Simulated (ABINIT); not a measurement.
# Pt (Im-3m) in ABINIT: settings compared, part 2 of 2

ABINIT 10.8.3 (patched build). Earlier steps stand in the parts before.

## 4. Equation of state, r2SCAN

Contents of run.abi:

```
# Datasets: one volume each
ndtset 7
getwfk -1
scalecart1 3*0.9795861087
scalecart2 3*0.9864848297
scalecart3 3*0.9932883884
scalecart4 3*1.0000000000
scalecart5 3*1.0066227096
scalecart6 3*1.0131594038
scalecart7 3*1.0196128224

# Pseudopotentials
pp_dirpath "./"
pseudos "Pt.GGA_PBE-JTH.xml"

# Structure
acell 2.7439495304 2.7439495304 2.7439495304 Angstrom
rprim
    -0.5773502692     0.5773502692     0.5773502692
     0.5773502692    -0.5773502692     0.5773502692
     0.5773502692     0.5773502692    -0.5773502692
ntypat 1
znucl 78
natom 1
typat 1
xred
     0.0000000000     0.0000000000     0.0000000000

# Plane-wave basis
ecut 19.0
pawecutdg 38.0

# k points
kptopt 1
ngkpt 12 12 12
nshiftk 1
shiftk 0.0 0.0 0.0

# Exchange and correlation
ixc -497498
usekden 1
pawxcdev 0

# Bands and occupations
nband 9
occopt 3
tsmear 0.05 eV

# SCF cycle
nstep 100
tolvrs 1.0e-7

# Output
iomode 3
prtwf 1
prtden 0
prteig 0
prtebands 0
enunit 2
```

Potentials or basis: JTH PAW PBE v2.0.

Run with:

```sh
$ abinit run.abi > log 2>&1
```

run.abo:

```text
.Version 10.8.3 of ABINIT
 DATASET    1 : space group Im -3 m (#229); Bravais cI (body-center cubic)
================================================================================
 Values of the parameters that define the memory need for DATASET  1.
     intxc =       0    ionmov =       0      iscf =      17    lmnmax =      18
     lnmax =       6     mgfft =      20  mpssoang =       3    mqgrid =    3001
     natom =       1  nloc_mem =       2    nspden =       1   nspinor =       1
    nsppol =       1      nsym =      48    n1xccc =       1    ntypat =       1
    occopt =       3   xclevel =       2
       mpw =         420          nfft =        8000          nkpt =          72
 PAW method is used; the additional fine FFT grid is defined by:
   mgfftf=        30    nfftf =     27000
================================================================================
================================================================================
[... 71 lines left out ...]
 DATASET    7 : space group Im -3 m (#229); Bravais cI (body-center cubic)
================================================================================
 Values of the parameters that define the memory need for DATASET  7.
     intxc =       0    ionmov =       0      iscf =      17    lmnmax =      18
     lnmax =       6     mgfft =      24  mpssoang =       3    mqgrid =    3001
     natom =       1  nloc_mem =       2    nspden =       1   nspinor =       1
    nsppol =       1      nsym =      48    n1xccc =       1    ntypat =       1
    occopt =       3   xclevel =       2
       mpw =         468          nfft =       13824          nkpt =          72
 PAW method is used; the additional fine FFT grid is defined by:
[... 1467 lines left out ...]

 -outvars: echo values of variables after computation  --------
            acell      5.1853131158E+00  5.1853131158E+00  5.1853131158E+00 Bohr
           etotal1     2.1469346614E+01
           etotal2     2.1468728326E+01
           etotal3     2.1468551134E+01
           etotal4     2.1468760690E+01
           etotal5     2.1469308816E+01
           etotal6     2.1470157104E+01
           etotal7     2.1471264364E+01
            fcart1    -0.0000000000E+00 -0.0000000000E+00 -0.0000000000E+00
            fcart2    -0.0000000000E+00 -0.0000000000E+00 -0.0000000000E+00
            fcart3    -0.0000000000E+00 -0.0000000000E+00 -0.0000000000E+00
            fcart4    -0.0000000000E+00 -0.0000000000E+00 -0.0000000000E+00
            fcart5    -0.0000000000E+00 -0.0000000000E+00 -0.0000000000E+00
            fcart6    -0.0000000000E+00 -0.0000000000E+00 -0.0000000000E+00
            fcart7    -0.0000000000E+00 -0.0000000000E+00 -0.0000000000E+00
            rprim1    -5.6556430356E-01  5.6556430356E-01  5.6556430356E-01
                       5.6556430356E-01 -5.6556430356E-01  5.6556430356E-01
                       5.6556430356E-01  5.6556430356E-01 -5.6556430356E-01
[... 17 lines left out ...]
                       5.8867373749E-01  5.8867373749E-01 -5.8867373749E-01
           strten1    -3.8783200286E-04 -3.8783200286E-04 -3.8783200286E-04
                       0.0000000000E+00  0.0000000000E+00  0.0000000000E+00
           strten2    -1.6926416250E-04 -1.6926416250E-04 -1.6926416250E-04
                       0.0000000000E+00  0.0000000000E+00  0.0000000000E+00
           strten3     2.2495315962E-05  2.2495315963E-05  2.2495315962E-05
                       0.0000000000E+00  0.0000000000E+00  0.0000000000E+00
           strten4     1.9008016675E-04  1.9008016675E-04  1.9008016675E-04
                       0.0000000000E+00  0.0000000000E+00  0.0000000000E+00
           strten5     3.3837924585E-04  3.3837924585E-04  3.3837924585E-04
                       0.0000000000E+00  0.0000000000E+00  0.0000000000E+00
           strten6     4.6697965845E-04  4.6697965845E-04  4.6697965845E-04
                       0.0000000000E+00  0.0000000000E+00  0.0000000000E+00
           strten7     5.8059775697E-04  5.8059775697E-04  5.8059775697E-04
                       0.0000000000E+00  0.0000000000E+00  0.0000000000E+00
 Calculation completed.
```

It took 4.3 min on 1 thread of Intel Xeon Platinum 8488C (Sapphire Rapids), shared host; peak memory 0.14 GiB.

Results:

| Property | Result |
| --- | --- |
| Equilibrium volume | 15.57 Å³/atom |
| Bulk modulus | 261 GPa |
| Pressure derivative of the bulk modulus | 5.4 |

Energy against volume, from the lowest point:
```
volume (Å³/atom)  energy (meV/atom)
          14.950              21.65
          15.268               4.82
          15.586               0.00
          15.904               5.70
          16.222              20.62
          16.540              43.70
          16.858              73.83
```

Caveat: pressures at fixed basis lie under the slope of the energies; the PAW data sets were made with another functional, which shifts forces and pressure a little. The run has no spin-orbit coupling, so splittings on Pt are missing.

## 5. Overview

```csv
level,potentials or basis,cutoff (eV),fine-grid cutoff,V0 of scaled cells (Å³/atom),B0 (GPa)
LDA,JTH PAW LDA v2.0,435,870.764 eV,-,-
PBEsol,JTH PAW PBE v2.0,435,870.764 eV,15.28,278
r2SCAN,JTH PAW PBE v2.0,517,1034.03 eV,15.57,261
```

Alike in all rows: task equation of state; no spin polarisation; cell as given; k mesh 12 × 12 × 12; smearing fermi-dirac 0.05 eV.

Caveats: pressures at fixed basis lie under the slope of the energies; the PAW data sets were made with another functional, which shifts forces and pressure a little (some runs); the minimum lies near or beyond the end of the volumes run (some runs).

Absolute energies hang on the potentials; compare differences alone.
